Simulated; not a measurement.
Relaxed bulk Cu₂Sb:

```cif
data_structure
_symmetry_space_group_name_H-M 'P4/nmm:1'
_symmetry_Int_Tables_number 129
_cell_length_a 3.9576
_cell_length_b 3.9576
_cell_length_c 6.0424
_cell_angle_alpha 90.000
_cell_angle_beta 90.000
_cell_angle_gamma 90.000
_cell_volume 94.64
loop_
_atom_site_label
_atom_site_type_symbol
_atom_site_symmetry_multiplicity
_atom_site_Wyckoff_symbol
_atom_site_fract_x
_atom_site_fract_y
_atom_site_fract_z
_atom_site_occupancy
Cu1 Cu 2 a 0.00000 0.00000 0.00000 1
Cu2 Cu 2 c 0.00000 0.50000 0.26404 1
Sb1 Sb 2 c 0.00000 0.50000 0.69754 1
```

Miller indices refer to the conventional cell of P4/nmm (No. 129), a = 3.958 Å, b = 3.958 Å, c = 6.042 Å, α = 90.00°, β = 90.00°, γ = 90.00°.

The (001) slab of 6 planes, 9.7 Å thick with 15 Å of vacuum as cut; outer planes CuSb (top) and CuSb (bottom).

All numbers below come from DFT PBEsol, scalar-relativistic, plane waves, PAW. Settings: cutoff 420 eV, Γ-centred mesh 9×9×1 on the computed 12-atom cell, Gaussian smearing of 0.10 eV; no spin polarisation. The cell repeats along c with a dipole correction in the vacuum.

Results for the relaxed slab:

- Surface energy (mean of both faces): 0.63 J/m²
- Work function: 4.61 eV

Relaxation lowers the energy by 0.040 J/m² a face; the largest move is 0.104 Å.

```tsv
plane (bottom to top)	atoms	spacing to next, bulk (Å)	relaxed (Å)	change (%)	rumpling (Å)
1	CuSb	1.712	1.713	+0.1	0.414
2	Cu2	1.712	1.709	-0.2	0.000
3	CuSb	2.619	2.648	+1.1	0.266
4	CuSb	1.712	1.709	-0.2	0.266
5	Cu2	1.712	1.713	+0.1	0.000
6	CuSb				0.414
```

Spin-orbit coupling is left out, which matters for the bands of heavy elements.

Wall time of the runs, where recorded: PBEsol single point (2 runs, 6 to 12 atoms), 14 to 92 s each; PBEsol cell relaxation (6 atoms), 1.7 min; PBEsol relaxation (12 atoms), 6.6 min. They ran on one thread of Intel Xeon 6975P-C (Granite Rapids) or Intel Xeon Platinum 8488C (Sapphire Rapids), where recorded. Each time covers all that its run computed. Some hosts were shared, so the times are rough. The program was a development build.
